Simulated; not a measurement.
# Tl2S with Rb replacing Tl: do the settings matter for the field gradients?

Cell: a cell of Tl2S (space group R3) built from an entry of the Crystallography Open Database (COD), with all atoms left at the host's positions.

```cif
data_structure
_symmetry_space_group_name_H-M 'P 1'
_symmetry_Int_Tables_number 1
_cell_length_a 9.2721
_cell_length_b 9.2721
_cell_length_c 9.2721
_cell_angle_alpha 81.869
_cell_angle_beta 81.869
_cell_angle_gamma 81.869
_cell_volume 775.17
loop_
_atom_site_label
_atom_site_type_symbol
_atom_site_fract_x
_atom_site_fract_y
_atom_site_fract_z
_atom_site_occupancy
Tl1 Tl 0.04760 0.99920 0.71890 1
Tl2 Tl 0.71890 0.04760 0.99920 1
Tl3 Tl 0.99920 0.71890 0.04760 1
Tl4 Tl 0.37160 0.34110 0.99660 1
Tl5 Tl 0.99660 0.37160 0.34110 1
Tl6 Tl 0.34110 0.99660 0.37160 1
Rb7 Rb 0.70730 0.66620 0.32890 1
Tl8 Tl 0.32890 0.70730 0.66620 1
Tl9 Tl 0.66620 0.32890 0.70730 1
Tl10 Tl 0.34530 0.96990 0.99860 1
Tl11 Tl 0.99860 0.34530 0.96990 1
Tl12 Tl 0.96990 0.99860 0.34530 1
Tl13 Tl 0.62450 0.29350 0.33580 1
Tl14 Tl 0.33580 0.62450 0.29350 1
Tl15 Tl 0.29350 0.33580 0.62450 1
Tl16 Tl 0.95620 0.62620 0.67260 1
Tl17 Tl 0.67260 0.95620 0.62620 1
Tl18 Tl 0.62620 0.67260 0.95620 1
S19 S 0.03650 0.03650 0.03650 1
S20 S 0.30783 0.30783 0.30783 1
S21 S 0.64057 0.64057 0.64057 1
S22 S 0.02940 0.68740 0.36390 1
S23 S 0.36390 0.02940 0.68740 1
S24 S 0.68740 0.36390 0.02940 1
S25 S 0.97920 0.30420 0.65660 1
S26 S 0.65660 0.97920 0.30420 1
S27 S 0.30420 0.65660 0.97920 1
```

Atoms are numbered from 1 in the order listed; like atoms form one site, named after its first atom.

Reference run. The numbers come from a DFT calculation (PBE, plane waves and PAW, scalar-relativistic, 420 eV cutoff, Γ-centred 2×2×2 k-points, Fermi–Dirac smearing 0.01 eV).

Problem. The input is changed as follows: `total_charge`: not typed → -1. What happens to V_zz (10²¹ V/m²) and η?

Solution. 

```
site  atom  V_zz reference  η reference  V_zz changed  η changed
 Tl2     2          -16.41         0.47        -14.83       0.44
 Tl3     3          -14.98         0.56        -11.68       0.21
 Tl4     4           10.48         1.00        -10.60       0.96
 Tl6     6           10.39         0.94         -8.44       0.72
  Rb     7           -1.60         0.80          1.59       0.94
Tl12    12           11.49         0.87         12.14       0.72
Tl15    15          -14.26         0.63        -12.05       0.23
Tl16    16          -11.85         0.80         -8.77       0.37
Tl17    17          -11.08         0.82          9.03       0.95
 S21    21           -3.99         0.27         -3.87       0.27
 S22    22           -3.88         0.20         -3.79       0.14
 S26    26           -3.83         0.62         -3.71       0.57
```

The largest change of V_zz along a kept axis is on Tl3, from -14.98 to -11.68. In per cent, |V_zz| changes by -26 to +6 on Tl, -3 to -2 on S (all sites that start above 2, bar those whose gradient vanishes or changes sign or whose main axis turns by over 40°). Where |V_zz| stays above 0.1 and the axes keep their order, η moves most on Tl16, from 0.80 to 0.37. On Tl17, Tl4, Tl6, Rb the largest principal value lies along another axis in the second run, so the two V_zz can't be compared directly. The table leaves out 15 of the 27 sites, with |V_zz| up to 16.69; their tensors move by 4.05 at most along any direction. The statements above cover all sites. The changed cell holds a charge of -1 on a uniform background, so it isn't the same centre. It has an odd number of electrons and no spin polarisation, so the extra carrier is shared by both spins and spread out, where a real one carries spin and can localise. The gap no longer holds the Fermi energy in the changed run, so its gradients also hang on the k-mesh and the smearing. SCF iterations: 8 and 10.

On the reference run: The defect repeats with the cell of 27 atoms, so it feels its images: sites between two images don't show the values beside a lone defect, and zeros or small values of η there can come from the images' arrangement. S and Tl carry a gradient in the pure host already, so the values there aren't the defect's effect alone. Spin–orbit coupling is left out, which by the program's warning shifts gradients at and beside heavy atoms such as Tl by some per cent, and by up to a factor of two. The neighbours have not yet relaxed around the defect (largest force 1.0 eV/Å), so a real crystal will differ.

Cost: of two timed runs behind this (inputs of 27 atoms), the shorter took 94 s of wall time and the longer 1.9 min, on one thread of Arm Neoverse V2. Launch command: `dft run input.yaml --threads 1 --pin off --max-ram 3072MiB --backend cpu --events-out ev --progress --plain --runs-dir out`. The machines were shared, and the program was a development build.
